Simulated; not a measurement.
Input file:

```yaml
crystal:
  lattice:
    - [0.0, 3.6249773826, 3.6249773826]
    - [3.6249773826, 0.0, 3.6249773826]
    - [3.6249773826, 3.6249773826, 0.0]
  atoms:
    - { symbol: Sc, position: [0.5, 0.5, 0.5] }
    - { symbol: Sc, position: [0.75, 0.75, 0.75] }
    - { symbol: Ir, position: [0.125, 0.125, 0.125] }
    - { symbol: Ir, position: [0.625, 0.125, 0.125] }
    - { symbol: Ir, position: [0.125, 0.125, 0.625] }
    - { symbol: Ir, position: [0.125, 0.625, 0.125] }
basis:
  ecutwfc: 420
kpoints:
  mp_grid: { grid: [8, 8, 8] }
hamiltonian:
  xc: pbesol
scf:
  occupations: { method: gaussian, width: 0.1 }
output:
  forces: true
  stress: true
  eigenvalues: true
```

Run as
```bash
dft run input.yaml --threads 1 --pin off --max-ram 2560MiB --backend cpu --events-out ev --progress --plain --runs-dir out
```

All numbers below come from DFT PBEsol, scalar-relativistic, plane waves, PAW.

Part of what the program printed, abridged (iterations and final results):

```
SCF iter   1: F=—  HF=-51423.176287 eV  |F-HF|=—  |Δ(HF+E_count)|=         —  Δρ=5.96e-3  dr2=2.77e-2  ethr=1.77e-3  ⟨swp⟩=4.1  Hψ=4866  notcnv=0
SCF iter   2: F=—  HF=-51423.173022 eV  |F-HF|=—  |Δ(HF+E_count)|=   3.26e-3  Δρ=3.07e-3  dr2=7.03e-3  ethr=3.07e-5  ⟨swp⟩=1.8  Hψ=2091  notcnv=0
SCF iter   3: F=—  HF=-51423.171684 eV  |F-HF|=—  |Δ(HF+E_count)|=   1.34e-3  Δρ=4.38e-4  dr2=1.63e-4  ethr=7.81e-6  ⟨swp⟩=2.0  Hψ=2063  notcnv=0
SCF iter   4: F=—  HF=-51423.171667 eV  |F-HF|=—  |Δ(HF+E_count)|=   1.74e-5  Δρ=1.04e-4  dr2=2.25e-5  ethr=1.81e-7  ⟨swp⟩=2.2  Hψ=2675  notcnv=0
SCF iter   5: F=—  HF=-51423.171672 eV  |F-HF|=—  |Δ(HF+E_count)|=   5.30e-6  Δρ=2.61e-5  dr2=5.17e-7  ethr=2.50e-8  ⟨swp⟩=1.9  Hψ=1781  notcnv=0
SCF iter   6: F=-51423.171672 eV  HF=-51423.171672 eV  |F-HF|=1.87e-8  |Δ(HF+E_count)|=   1.49e-7  Δρ=6.37e-6  dr2=3.25e-8  ethr=1.11e-10  ⟨swp⟩=7.2  Hψ=5689  notcnv=0
SCF 1 converged in 6 iterations: F = -51423.171672 eV  dr2 = 3.25e-8
SCF converged after 6 iterations
Free energy (F): -51423.171672 eV
Harris-Foulkes:  -51423.171672 eV  (|F-HF|=1.87e-8)
Internal energy: -51423.154125 eV  (E = F + TS)
E sigma→0 (E₀):  -51423.162899 eV
Entropy (-TS):   -0.017547 eV (-2.924 meV/atom)
Fermi energy:    20.030716 eV
--- Per-component energies (eV) ---
  E_band       = -797.531328
  E_kinetic    = 3024.668408
  E_local      = -7102.148294  (includes V_loc(G=0)·N_el)
  E_nonlocal   = 471.373384
  E_hartree    = 2721.212501
  E_xc         = -1277.959899
  E_vxc        = -1462.899156  (∫ρ·V_xc dr)
  E_paw        = -38219.664913  (= ΣΔE_a)
  E_vpaw       = -1170.942727  (= ΣTr[D̂ρ^β])
  E_aug_tail   = 0.000288  (compensation charges beyond the density's cutoff)
  E_ewald      = -11041.954790
  E_core_change = 1.319189  (= ΣΔE_core)
  E_smearing   = -0.017547  (= −TS)
--- Forces (eV/Å), atoms counted from 1 ---
  atom   1  Sc     0.00000000     0.00000000     0.00000000
  atom   2  Sc     0.00000000     0.00000000     0.00000000
  atom   3  Ir     0.00000000     0.00000000     0.00000000
  atom   4  Ir     0.00000000     0.00000000     0.00000000
  atom   5  Ir     0.00000000     0.00000000     0.00000000
  atom   6  Ir     0.00000000     0.00000000     0.00000000
--- Stress (GPa, compression-positive) ---
        7.792433       0.000000       0.000000
        0.000000       7.792433       0.000000
        0.000000       0.000000       7.792433
  P = ⅓ Tr σ = 7.7924 GPa (77.924 kbar)
--- Band table (eV; the first three rows and the last of 29) ---
  k-point 0: bands = ["-72.2430", "-72.1459", "-72.1459", "-72.1459", "-30.0457", "-29.3642", "-29.3642", "-29.3642", "-29.2939", "-29.2264", "-29.1259", "-29.1259", "-28.7268", "-28.7268", "-28.7268", "-28.7173", "-28.7173", "-28.7173", "-8.0866", "-8.0866", "-8.0866", "-7.9165", "-7.9165", "-7.9165", "10.0997", "12.6965", "13.4235", "13.4235", "13.4235", "14.9682", "14.9682", "15.1365", "15.1365", "15.1365", "19.0343", "19.0343", "19.0343", "19.3999", "19.3999", "19.4192", "19.4192", "19.4199", "19.4199", "19.4199", "19.7096", "19.7096", "19.7096", "21.4212", "22.1849", "22.1849", "22.1849", "22.8325", "22.8325", "22.8325"]
  k-point 1: bands = ["-72.2402", "-72.1487", "-72.1459", "-72.1459", "-30.0178", "-29.3698", "-29.3518", "-29.3518", "-29.2833", "-29.2282", "-29.1194", "-29.1194", "-28.7618", "-28.7413", "-28.7413", "-28.7230", "-28.7230", "-28.7173", "-8.0884", "-8.0884", "-8.0842", "-7.9203", "-7.9144", "-7.9144", "10.2772", "12.8378", "13.4797", "13.5341", "13.5341", "15.0331", "15.0331", "15.0677", "15.2270", "15.2270", "18.5748", "18.7139", "18.7139", "18.8284", "18.8284", "19.3368", "19.3368", "19.3983", "19.6458", "19.7649", "19.7649", "20.0932", "20.0932", "20.7310", "22.0904", "22.0904", "22.6587", "22.6587", "22.7082", "22.8323"]
  k-point 2: bands = ["-72.2329", "-72.1561", "-72.1459", "-72.1459", "-29.9450", "-29.3720", "-29.3218", "-29.3218", "-29.2671", "-29.2316", "-29.0961", "-29.0961", "-28.8548", "-28.7970", "-28.7970", "-28.7237", "-28.7237", "-28.7173", "-8.0924", "-8.0924", "-8.0818", "-7.9259", "-7.9095", "-7.9095", "10.7518", "13.2224", "13.6713", "13.8129", "13.8129", "14.9067", "15.2069", "15.2069", "15.5398", "15.5398", "17.6493", "18.0457", "18.0457", "18.1897", "18.1897", "18.6040", "19.3290", "19.3290", "19.3471", "19.8193", "19.8193", "20.4766", "20.5873", "20.5873", "21.6289", "21.6289", "22.6205", "22.6205", "22.8320", "23.2030"]
  k-point 28: bands = ["-72.1946", "-72.1946", "-72.1459", "-72.1459", "-29.5755", "-29.5755", "-29.3053", "-29.3053", "-29.1441", "-29.1441", "-29.0280", "-29.0280", "-28.9856", "-28.9856", "-28.8063", "-28.8063", "-28.8063", "-28.8063", "-8.1203", "-8.1203", "-8.0016", "-8.0016", "-7.8850", "-7.8850", "13.2030", "13.2030", "14.7212", "14.7212", "15.2686", "15.2686", "15.3024", "15.3024", "15.8905", "15.8905", "16.3874", "16.3874", "16.8421", "16.8421", "17.3343", "17.3343", "18.3354", "18.3354", "18.3829", "18.3829", "20.1697", "20.1697", "21.0159", "21.0159", "21.8536", "21.8536", "22.2412", "22.2412", "23.0696", "23.0696"]
```

The run converged.

The run took 7.3 s on 1 thread of Arm Neoverse V2 (shared host), peak memory 0.42 GiB.

Spin–orbit coupling is left out, which can shift energies with elements as heavy as these.